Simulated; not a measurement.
# PdSb: strain energy, fitted

PdSb, P6_3/mmc, a = 4.088 Å, c = 5.571 Å. The structure is a COD entry; whether it is the stable form wasn't checked. The program: PBEsol, PAW, 420 eV, Γ-centred 12×12×10 mesh on 4 atoms, Gaussian smearing 0.10 eV; no spin polarisation. Series: equal strain along all axes, cell held, atoms fixed by symmetry; x is the strain in per cent. y is the free energy over the unstrained cell, V0 = 20.157 Å³/atom.

```tsv
x (%)	y (meV/atom)
-3.0	?
-2.0	30.11
-1.0	7.26
0.0	0.00
1.0	6.54
2.0	25.25
3.0	54.68
```

Task: Fit y = c2 x² + c3 x³ to the other rows, turn c2 into a modulus, and predict the missing energy.

Result: Least squares on the rows shown. y = 6.9375 x² − 0.28994 x³. In eV per unit strain² c2 is 69.38; the stiffness is B for this strain (E = 9/2 B V0 ε², shape held): 2 × 69.38 × 160.2 / (9 × 20.157) = 123 GPa. At x = -3.0 the fit asked for gives 70.27 meV/atom. The run gave 70.57 meV/atom, so the fit is 0.30 meV/atom too low, 0.43 % of the span of the series, against an rms of 0.10 meV/atom on the fitted rows. The row lies outside the fitted range. With a term in x⁴ added, a fit to the same known rows predicts 71.10 meV/atom, which misses by about as much or more on the other side: the known rows don't fix the higher terms.

Run times: 7 of the runs behind this (PBEsol single point; inputs of 4 atoms) needed 13 to 18 s of wall time each (median 15 s), on one thread of Arm Neoverse V1 or Arm Neoverse V2. Launch command: `dft run input.yaml --threads 1 --pin off --max-ram 2560MiB --backend cpu --events-out ev --progress --plain --runs-dir out`. The hosts were shared, so the times are rough. The program was a development build.
